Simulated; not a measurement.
Debugging a convergence test of the plane-wave cutoff of Cd, space group P6_3/mmc (Python API).

The script reads `POSCAR_cd`:
```text
Cd
1.0
   2.97887000    0.00000000    0.00000000
  -1.48943500    2.57977709    0.00000000
   0.00000000    0.00000000    5.61765000
Cd
2
Direct
   0.33333333    0.66666667    0.25000000
   0.66666667    0.33333333    0.75000000
```

Script `ecut.py`:
```python
# -*- coding: utf-8 -*-
import csv

import dft as az
from ase.io import read

atoms = read("POSCAR_cd", format="vasp")
system = az.Crystal.from_ase(atoms)

setup = (
    system.calculation()
    .functional(az.Functional.LDA)
    .kpoints(spacing=0.29)
    .occupations("cold", width=0.1)
    .relax()
    .elastic("clamped_ion")
    .forces()
    .stress()
)

rows = []
for value in [250, 300, 350, 400, 450, 500]:
    data = setup.basis(value).run().report
    rows.append((value, data["free_energy_ev"] / len(data["lattice"]["sites"]), data["n_iterations"], sum(data["stress_gpa"][i][i] for i in range(3)) / 3, max(abs(f) for row in data["forces_ev_ang"] for f in row), data["n_pw"]))

with open("ecut.csv", "w", newline="") as handle:
    writer = csv.writer(handle)
    writer.writerow(["cutoff (eV)", "F/atom (eV)", "iterations", "P (GPa)", "max component (eV/A)", "plane waves"])
    writer.writerows([round(v, 5) if isinstance(v, float) else v for v in row] for row in rows)

for row in rows[:-1]:
    shift = 1000 * (row[1] - rows[-1][1])
    print(f"{row[0]}: {shift:+.2f} meV/atom" + ("  (within 5 meV)" if abs(shift) < 5 else ""))
```

Running `python ecut.py` prints:
```text
Traceback (most recent call last):
  File "ecut.py", line 16, in <module>
    .elastic("clamped_ion")
     ~~~~~~~^^^^^^^^^^^^^^^
  ...
dft.errors.InputError: .elastic: this is already a relax run, and a run has one kind. Branch from the calculation before .relax(…) to get a elastic run with the same settings
```
(Library frames cut from the traceback.)

Find the fault and give the corrected script.

The fault: two kinds of run are asked of one calculation. Mended:

```diff
--- before
+++ after
@@ -14,4 +14,2 @@
     .occupations("cold", width=0.1)
-    .relax()
-    .elastic("clamped_ion")
     .forces()
```

After the fix:

Running `python ecut.py` prints:
```text
DeckWarning: basis.ecutwfc = 250 eV is below the records' recommended 420 eV, and the density's cutoff is lower with it unless basis.ecutrho_ratio is high enough to keep the records' density cutoff: compare with a run at a higher cutoff
DeckWarning: basis.ecutwfc = 300 eV is below the records' recommended 420 eV, and the density's cutoff is lower with it unless basis.ecutrho_ratio is high enough to keep the records' density cutoff: compare with a run at a higher cutoff
DeckWarning: basis.ecutwfc = 350 eV is below the records' recommended 420 eV, and the density's cutoff is lower with it unless basis.ecutrho_ratio is high enough to keep the records' density cutoff: compare with a run at a higher cutoff
DeckWarning: basis.ecutwfc = 400 eV is below the records' recommended 420 eV, and the density's cutoff is lower with it unless basis.ecutrho_ratio is high enough to keep the records' density cutoff: compare with a run at a higher cutoff
250: +1618.94 meV/atom
300: +132.40 meV/atom
350: +5.18 meV/atom
400: +0.95 meV/atom  (within 5 meV)
450: +0.34 meV/atom  (within 5 meV)
```
(Warnings from the package without file and line.)

`ecut.csv`, as written:
```csv
cutoff (eV),F/atom (eV),iterations,P (GPa),max component (eV/A),plane waves
250,-8116.22791,6,-3.84565,0.0,387
300,-8117.71445,6,-3.7111,0.0,513
350,-8117.84167,6,-3.71906,0.0,659
400,-8117.8459,6,-3.72889,0.0,787
450,-8117.84651,6,-3.73161,0.0,931
500,-8117.84685,6,-3.73186,0.0,1113
```

For a metal this k-point mesh is coarse: on a finer one energies can move by several to tens of meV an atom and pressures by half a GPa or more, differences at one mesh by less. Forces vanish by symmetry here and test nothing. Pressure is positive in compression. Shifts are counted from the last row, which is itself no proven limit. The whole script took 5.7 s on 1 thread of Intel(R) Xeon(R) Platinum 8488C (Sapphire Rapids), on a shared host, peak memory 0.47 GiB.

(Lines on the test bed's own set-up are left out of the output.)
